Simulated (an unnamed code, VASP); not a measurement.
## CaF2: VASP beside the unnamed code

INCAR

```
SYSTEM = CaF2
PREC     = Accurate       ! precision mode
ENCUT    = 520            ! plane-wave cutoff, eV
EDIFF    = 1E-6           ! SCF threshold, eV
ISMEAR   = 0              ! smearing method
SIGMA    = 0.05           ! smearing width, eV
LREAL    = .FALSE.        ! projectors in reciprocal space
LASPH    = .TRUE.         ! aspherical terms in the spheres
NELM     = 60             ! most SCF steps
ALGO     = Normal         ! electronic algorithm
ISIF     = 2              ! what is computed and relaxed
LWAVE    = .FALSE.        ! write WAVECAR
LCHARG   = .FALSE.        ! write CHGCAR
GGA      = PE             ! functional
NBANDS   = 19             ! bands
```

Contents of KPOINTS:

```
Automatic mesh
0
G
  8 8 8
  0 0 0
```

File POSCAR:

```
CaF2
1.0
    3.8552499257      0.0000000000      0.0000000000
    0.0000000000      3.8552499257      0.0000000000
    0.0000000000      0.0000000000      2.8594431738
Ca F
1 2
Direct
    0.0000000000      0.0000000000      0.5000000000
    0.0000000000      0.5000000000      0.0000000000
    0.5000000000      0.0000000000      0.0000000000
```

Input for the unnamed code:

```yaml
crystal:
  lattice:
    - [3.8552499257, 0.0, 0.0]
    - [0.0, 3.8552499257, 0.0]
    - [0.0, 0.0, 2.8594431738]
  atoms:
    - { symbol: Ca, position: [0.0, 0.0, 0.5] }
    - { symbol: F, position: [0.0, 0.5, 0.0] }
    - { symbol: F, position: [0.5, 0.0, 0.0] }
basis:
  ecutwfc: 420
kpoints:
  mp_grid: { grid: [8, 8, 8] }
hamiltonian:
  xc: pbe
scf:
  occupations: { method: gaussian, width: 0.05 }
output:
  forces: true
  stress: true
  eigenvalues: true
```

Alike in both runs: task single point; functional PBE; k mesh 8 × 8 × 8; occupations gaussian, width 0.05 eV; no spin polarisation.

|  | VASP | unnamed code |
| --- | --- | --- |
| version | VASP 6.6.1 | unnamed code |
| potentials or method | VASP PAW PBE potentials, release 64 (Ca_sv, F) | scalar-relativistic, plane waves, PAW |
| plane-wave cutoff (eV) | 520 | 420 |
| valence electrons in the cell | 24 | 24 |

The unnamed code gave:

* gap on the k mesh at the Fermi level (eV): 5.07
* least direct gap on the mesh (eV): 5.71
* pressure (GPa): 0.3
* largest component of the traceless stress (GPa): 10.37

Question: What did VASP give for the same quantities?

Answer: gap on the k mesh at the Fermi level (eV): 5.06; least direct gap on the mesh (eV): 5.70; pressure (GPa): 0.5; largest component of the traceless stress (GPa): 10.48.

The functional is the same, so the differences come from potentials, cutoffs and numerics.

A k mesh can miss the band edges. PBE gaps usually lie below the measured ones, often by a third to a half.
